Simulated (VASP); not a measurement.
# LiHS (Pmc2_1) in VASP: single point with PBE

Aim: the single point of LiHS with PBE.

Everything below comes from runs of VASP 6.6.1. Logs are shortened: lines on timing, memory, paths and dates and some standing lists are left out, and cuts for length are marked.

## 1. The undisturbed crystal

It takes space group Pmc2_1 (No. 26, orthorhombic). The conventional cell has a = 6.149 Å, b = 3.938 Å, c = 7.834 Å, α = 90.00°, β = 90.00°, γ = 90.00°. Li (site symmetry 1) is surrounded by 4 S at 2.48 to 2.51 Å and 1 H at 2.85 Å. H (site symmetry m) is surrounded by 1 S at 1.35 Å. H (site symmetry m) has 1 S at 1.35 Å as nearest neighbours. S (site symmetry m) is surrounded by 1 H at 1.35 Å. S (site symmetry m) has 1 H at 1.35 Å as nearest neighbours.

## 2. Single point, PBE (ions relaxed at fixed cell)

The input, INCAR:

```
PREC = Accurate ; ENCUT = 520
EDIFF = 1E-6 ; ISMEAR = -1
SIGMA = 0.02 ; LREAL = F
LASPH = T ; NELM = 100
ALGO = Fast ; ISIF = 2
LWAVE = F ; LCHARG = F
GGA = PE ; NBANDS = 32
```

The input, KPOINTS:

```
regular mesh
0
Gamma
  5 7 4
```

The input, POSCAR:

```
LiHS
1.0
    6.1492500000      0.0000000000      0.0000000000
    0.0000000000      3.9379400000      0.0000000000
    0.0000000000      0.0000000000      7.8336700000
Li H S
4 4 4
Direct
    0.2497205619      0.4988019161      0.7482635556
    0.7502794381      0.5011980839      0.2482635556
    0.7502794381      0.4988019161      0.7482635556
    0.2497205619      0.5011980839      0.2482635556
    0.0000000000      0.9983110887      0.4348226619
    0.0000000000      0.0016889113      0.9348226619
    0.5000000000      0.1247091192      0.9998576701
    0.5000000000      0.8752908808      0.4998576701
    0.5000000000      0.4685378288      0.9995067109
    0.5000000000      0.5314621712      0.4995067109
    0.0000000000      1.0011371139      0.2618958459
    0.0000000000     -0.0011371139      0.7618958459
```

Potentials or basis: VASP PAW PBE potentials, release 64 (Li_sv, H, S).

Command:

```sh
$ cat potpaw_PBE.64/Li_sv/POTCAR potpaw_PBE.64/H/POTCAR potpaw_PBE.64/S/POTCAR > POTCAR
$ mpirun -np 1 vasp_std > vasp.out
```

OUTCAR:

```text
PREC = Accurate
   ENCUT = 520
   EDIFF = 1E-6
   ISMEAR = -1
   LREAL = F
   LASPH = T
   NELM = 100
   ISIF = 2
   GGA = PE

 ion  position               nearest neighbor table
   1  0.250  0.499  0.748-  10 2.49  12 2.50  12 2.50   9 2.50
   2  0.750  0.501  0.248-   9 2.49  11 2.50  11 2.50  10 2.50
   3  0.750  0.499  0.748-  10 2.49  12 2.50  12 2.50   9 2.50
   4  0.250  0.501  0.248-   9 2.49  11 2.50  11 2.50  10 2.50
   5  0.000  0.998  0.435-  11 1.35
   6  0.000  0.002  0.935-  12 1.35
   7  0.500  0.125  1.000-   9 1.35
   8  0.500  0.875  0.500-  10 1.35
   9  0.500  0.469  1.000-   7 1.35   4 2.49   2 2.49   1 2.50   3 2.50
  10  0.500  0.531  0.500-   8 1.35   3 2.49   1 2.49   4 2.50   2 2.50
  11  0.000  0.001  0.262-   5 1.35   4 2.50   2 2.50   4 2.50   2 2.50
  12  0.000  0.999  0.762-   6 1.35   3 2.50   1 2.50   1 2.50   3 2.50

  LATTYP: Found a simple orthorhombic cell.
 ALAT       =     3.9379400000
 B/A-ratio  =     1.5615397898
 C/A-ratio  =     1.9892811978

  Lattice vectors:

 A1 = (   0.0000000000,  -3.9379400000,   0.0000000000)
 A2 = (   6.1492500000,   0.0000000000,   0.0000000000)
 A3 = (   0.0000000000,   0.0000000000,   7.8336700000)

Analysis of symmetry for initial positions (statically):
=====================================================================
 Subroutine PRICEL returns:
 Original cell was already a primitive cell.

 Routine SETGRP: Setting up the symmetry group for a
 simple orthorhombic supercell.

 Subroutine GETGRP returns: Found  4 space group operations
 (whereof  2 operations were pure point group operations)
 out of a pool of  8 trial point group operations.

The static configuration has the point symmetry C_1h.
 The point group associated with its full space group is C_2v.

Analysis of symmetry for dynamics (positions and initial velocities):
=====================================================================
 Subroutine PRICEL returns:
 Original cell was already a primitive cell.

 Routine SETGRP: Setting up the symmetry group for a
 simple orthorhombic supercell.

 Subroutine GETGRP returns: Found  4 space group operations
 (whereof  2 operations were pure point group operations)
 out of a pool of  8 trial point group operations.

The dynamic configuration has the point symmetry C_1h.
 The point group associated with its full space group is C_2v.

 Subroutine INISYM returns: Found  4 space group operations
 (whereof  2 operations are pure point group operations),
 and found     1 'primitive' translations

----------------------------------------------------------------------------------------

                                     Primitive cell

  volume of cell :     189.6953

  direct lattice vectors                    reciprocal lattice vectors
     6.149250000  0.000000000  0.000000000     0.162621458  0.000000000  0.000000000
     0.000000000  3.937940000  0.000000000     0.000000000  0.253939877  0.000000000
     0.000000000  0.000000000  7.833670000     0.000000000  0.000000000  0.127654088

  length of vectors
     6.149250000  3.937940000  7.833670000     0.162621458  0.253939877  0.127654088

  position of ions in fractional coordinates (direct lattice)
     0.249720562  0.498801916  0.748263556
     0.750279438  0.501198084  0.248263556
     0.750279438  0.498801916  0.748263556
     0.249720562  0.501198084  0.248263556
     0.000000000  0.998311089  0.434822662
     0.000000000  0.001688911  0.934822662
     0.500000000  0.124709119  0.999857670
     0.500000000  0.875290881  0.499857670
     0.500000000  0.468537829  0.999506711
     0.500000000  0.531462171  0.499506711
     0.000000000  0.001137114  0.261895846
     0.000000000  0.998862886  0.761895846

  ion indices of the primitive-cell ions
   primitive index   ion index
                 1           1
                 2           2
                 3           3
                 4           4
                 5           5
                 6           6
                 7           7
                 8           8
                 9           9
                10          10
                11          11
                12          12

----------------------------------------------------------------------------------------

 KPOINTS: regular mesh

Automatic generation of k-mesh.
 Grid dimensions read from file:
 generate k-points for:    5    7    4

 Generating k-lattice:

  Cartesian coordinates                     Fractional coordinates (reciprocal lattice)
     0.032524292  0.000000000  0.000000000     0.200000000  0.000000000  0.000000000
     0.000000000  0.036277125  0.000000000     0.000000000  0.142857143  0.000000000
     0.000000000  0.000000000  0.031913522     0.000000000  0.000000000  0.250000000

  Length of vectors
     0.032524292  0.036277125  0.031913522

  Shift w.r.t. Gamma in fractional coordinates (k-lattice)
     0.000000000  0.000000000  0.000000000

 Subroutine IBZKPT returns following result:
 ===========================================

 Found     36 irreducible k-points:

 Following reciprocal coordinates:
            Coordinates               Weight
  0.000000  0.000000  0.000000      1.000000
  0.200000  0.000000  0.000000      2.000000
  0.400000  0.000000  0.000000      2.000000
  0.000000  0.142857  0.000000      2.000000
  0.200000  0.142857  0.000000      4.000000
  0.400000  0.142857  0.000000      4.000000
[... 16 lines left out ...]
  0.200000  0.428571  0.250000      8.000000
  0.400000  0.428571  0.250000      8.000000
 [... further k-points ...]
   k-points           NKPTS =     36   k-points in BZ     NKDIM =     36   number of bands    NBANDS=     32
   number of dos      NEDOS =    301   number of ions     NIONS =     12
   total plane-waves  NPLWV =  86400
   dimension x,y,z NGX =    48 NGY =   30 NGZ =   60
   dimension x,y,z NGXF=    96 NGYF=   60 NGZF=  120
   ions per type =               4   4   4
   NGX,Y,Z   is equivalent  to a cutoff of  12.98, 12.66, 12.73 a.u.
   NGXF,Y,Z  is equivalent  to a cutoff of  25.95, 25.33, 25.47 a.u.
 SYSTEM =  unknown system
   PREC   = accura    normal or accurate (medium, high low for compatibility)
   ISTART =      0    job   : 0-new  1-cont  2-samecut
   ICHARG =      2    charge: 1-file 2-atom 10-const
   ISPIN  =      1    spin polarized calculation?
   LNONCOLLINEAR =      F non collinear calculations
   LSORBIT =      F    spin-orbit coupling
   LASPH  =      T    aspherical Exc in radial PAW
   ENCUT  =  520.0 eV  38.22 Ry    6.18 a.u.  11.43  7.32 14.57*2*pi/ulx,y,z
   NELM   =    100;   NELMIN=  2; NELMDL= -5     # of ELM steps
   EDIFF  = 0.1E-05   stopping-criterion for ELM
   LREAL  =      F    real-space projection
   EDIFFG = 0.1E-04   stopping-criterion for IOM
   NSW    =      0    number of steps for IOM
   IBRION =     -1    ionic relax: 0-MD 1-quasi-New 2-CG
   NFREE  =      0    steps in history (QN), initial steepest desc. (CG)
   ISIF   =      2    stress and relaxation
   ISYM   =      2    0-nonsym 1-usesym 2-fastsym
   POTIM  = 0.5000    time-step for ionic-motion
   TEBEG  =    0.0;   TEEND  =   0.0 temperature during run
   PSTRESS=    0.0 pullay stress
   NELECT =      40.0000    total number of electrons
   NUPDOWN=      -1.0000    fix difference up-down
   EMIN   =  10.00;   EMAX   =-10.00  energy-range for DOS
   EFERMI =   0.00;   METHOD = LEGACY
   ISMEAR =    -1;   SIGMA  =   0.02  broadening in eV -4-tet -1-fermi 0-gaus
   EFERMI_NEDOS =   21; number of points for ismear=-14 and -15
   IALGO  =     68    algorithm
   IMIX   =      4    mixing-type and parameters
     AMIX     =   0.40;   BMIX     =  1.00
     AMIX_MAG =   1.60;   BMIX_MAG =  1.00
  volume/ion in A,a.u.               =      15.81       106.68
  Fermi-wavevector in a.u.,A,eV,Ry     =   0.974412  1.841372 12.918445  0.949479
  Thomas-Fermi vector in A             =   2.104870
   LORBIT       =      0    0 simple, 1 ext, 2 COOP (PROOUT), +10 PAW based schemes
   GGA     = PE    functional components
   LHFCALC =     F    Hartree Fock is set to
   AEXX    =    0.0000 exact exchange contribution
   IVDW    =     0    specifies the selected vdW correction
   LEPSILON=     F    determine dielectric tensor
   LRPA    =     F    only Hartree local field effects (RPA)
 non-spin polarized calculation
 RMM-DIIS sequential band-by-band and
  energy-cutoff  :      520.00
  volume of cell :      189.70
 maximum number of plane-waves:      5147
 NGX is ok and might be reduce to    48
   NGX = 23   NGY = 15   NGZ = 29

 number of electron      39.9999987 magnetization

 Free energy of the ion-electron system (eV)
  ---------------------------------------------------
  ext. energy  EPLUGINS =         0.00000000
  ---------------------------------------------------
  free energy    TOTEN  =       -47.01767413 eV

  energy without entropy =      -47.01767413  energy(sigma->0) =      -47.01767413

 E-fermi :   0.6879     XC(G=0):  -7.7452

 val. band max:        0.2301106159   @ k =   0.0000   0.0000   0.0000
 cond. band min:       3.7265772727   @ k =   0.0000   0.0000   0.0000
 fundamental gap:      3.4964666568
 Fermi energy:         0.6879367408

 k-point     1 :       0.0000    0.0000    0.0000
  band No.  band energies     occupation
      1     -43.9945      2.00000
      2     -43.9942      2.00000
      3     -43.9882      2.00000
      4     -43.9878      2.00000
      5     -11.9662      2.00000
      6     -11.6295      2.00000
[... 24 lines left out ...]
     31       8.2146      0.00000
     32       8.9604      0.00000
[... 774 lines left out ...]
      2     -43.9917      2.00000
      3     -43.9900      2.00000
      4     -43.9898      2.00000
      5     -11.5722      2.00000
      6     -11.3950      2.00000
[... 24 lines left out ...]
     31       8.3230      0.00000
     32       8.5629      0.00000

 [... further k-points ...]

------------------------ aborting loop because EDIFF is reached ----------------------------------------

  FORCE on cell =-STRESS in cart. coord.  units (eV):
  Direction    XX          YY          ZZ          XY          YZ          ZX
  --------------------------------------------------------------------------------------
  -------------------------------------------------------------------------------------
  Total        0.2217431     -0.0804068      0.1403044      0.0000000      0.0000000      0.0000000
  in kB        1.8728547     -0.6791205      1.1850187      0.0000000      0.0000000      0.0000000
  external PRESSURE =       0.7929177 kB  Pullay stress =       0.0000000 kB

 VOLUME and BASIS-vectors are now :
 -----------------------------------------------------------------------------
  energy-cutoff  :      520.00
  volume of cell :      189.70
      direct lattice vectors                 reciprocal lattice vectors
     6.149250000  0.000000000  0.000000000     0.162621458  0.000000000  0.000000000
     0.000000000  3.937940000  0.000000000     0.000000000  0.253939877  0.000000000
     0.000000000  0.000000000  7.833670000     0.000000000  0.000000000  0.127654088

 POSITION                                       TOTAL-FORCE (eV/Angst)
 -----------------------------------------------------------------------------------
      1.53559      1.96425      5.86165         0.000704      0.003036      0.002300
      4.61366      1.97369      1.94481        -0.000704     -0.003036      0.002300
      4.61366      1.96425      5.86165        -0.000704      0.003036      0.002300
      1.53559      1.97369      1.94481         0.000704     -0.003036      0.002300
      0.00000      3.93129      3.40626         0.000000      0.000186     -0.078344
      0.00000      0.00665      7.32309         0.000000     -0.000186     -0.078344
      3.07463      0.49110      7.83256         0.000000      0.065037      0.002394
      3.07463      3.44684      3.91572         0.000000     -0.065037      0.002394
      3.07463      1.84507      7.82981         0.000000     -0.062919     -0.003623
      3.07463      2.09287      3.91297         0.000000      0.062919     -0.003623
      0.00000      0.00448      2.05161         0.000000      0.006910      0.074972
      0.00000      3.93346      5.96844         0.000000     -0.006910      0.074972
 -----------------------------------------------------------------------------------
    total drift:                                0.000000      0.000000     -0.001011

  FREE ENERGIE OF THE ION-ELECTRON SYSTEM (eV)
  ---------------------------------------------------
  free  energy   TOTEN  =       -47.0176741254 eV

  energy  without entropy=      -47.0176741254  energy(sigma->0) =      -47.01767413
```

It took 4.8 min on 1 thread of Intel Xeon Platinum 8375C at 2.90GHz (Ice Lake), shared host; peak memory 0.37 GiB.

What came out:

* Free energy: -47.0177 eV
* Largest force: 0.078 eV/Å
* Band gap on the k mesh: 3.50 eV, direct

Forces on the atoms (eV/Å):
```
Li   0.001  0.003  0.002
Li  -0.001 -0.003  0.002
Li  -0.001  0.003  0.002
Li   0.001 -0.003  0.002
H    0.000  0.000 -0.078
H    0.000  0.000 -0.078
H    0.000  0.065  0.002
H    0.000 -0.065  0.002
S    0.000 -0.063 -0.004
S    0.000  0.063 -0.004
S    0.000  0.007  0.075
S    0.000 -0.007  0.075
```

Caveat: the cutoff is under 1.25 times the usual one of these potentials, so pressure, stress and relaxed cells hold a basis-set (Pulay) error; an odd mesh through Γ misses points on the zone boundary, where band edges often lie.
